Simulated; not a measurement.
ZrB:

```
Zr B
1.0
     0.00000    2.32500    2.32500
     2.32500    0.00000    2.32500
     2.32500    2.32500    0.00000
Zr B
1 1
Direct
  0.00000 0.00000 0.00000
  0.50000 0.50000 0.50000
```

* Program: an electronic-structure code
* Task: relaxation of cell and atoms
* Functional: BLYP
* Potentials or basis: built-in PAW
* Cutoff: 420 eV (not typed: the program's choice for these potentials)
* k mesh: 10 × 10 × 10
* Occupations: fermi-dirac, width 0.05 eV
* Spin: no spin polarisation

At the start: volume 12.57 Å³/atom.

Where does the relaxation end?

It ends after 8 steps and the volume is 15.27 Å³/atom (+21.5 %); space group Fm-3m (No. 225, to 0.05 Å).

Step by step:
```
step  energy change (eV)  largest force (eV/Å)  volume (Å³)
   1              0.0000                0.0000        25.14
   2             -0.5576                0.0000        28.99
   3             -0.5918                0.0000        30.13
   4             -0.5935                0.0000        30.46
   5             -0.5935                0.0000        30.48
   6             -0.6009                0.0000        30.48
   7             -0.6009                0.0000        30.53
   8             -0.6009                0.0000        30.53
```

Final structure:
```
Zr B
1.0
     0.00000    2.48077    2.48077
     2.48077    0.00000    2.48077
     2.48077    2.48077    0.00000
Zr B
1 1
Direct
  0.00000 0.00000 0.00000
  0.50000 0.50000 0.50000
```

Caveat: the volume moved by over 15 %; the plane-wave basis is chosen anew once the cell has moved, so the energies of steps on either side of that aren't comparable; the volume moved by +21 % from the deposited cell, more than functionals usually miss; the PAW data sets come from PBE, with cores solved anew for the run's functional, which leaves a small shift of forces and pressure.

Run time: the BLYP cell relaxation behind this (2 atoms in its input) took 4.3 s (wall time) on 2 threads of Arm Neoverse V2, with a peak memory of 0.3 GiB. Command: `dft run input.yaml --threads 2 --pin off --max-ram 5632MiB --backend cpu --events-out ev --progress --plain --runs-dir out`. The host was shared with other jobs. The program was a development build.
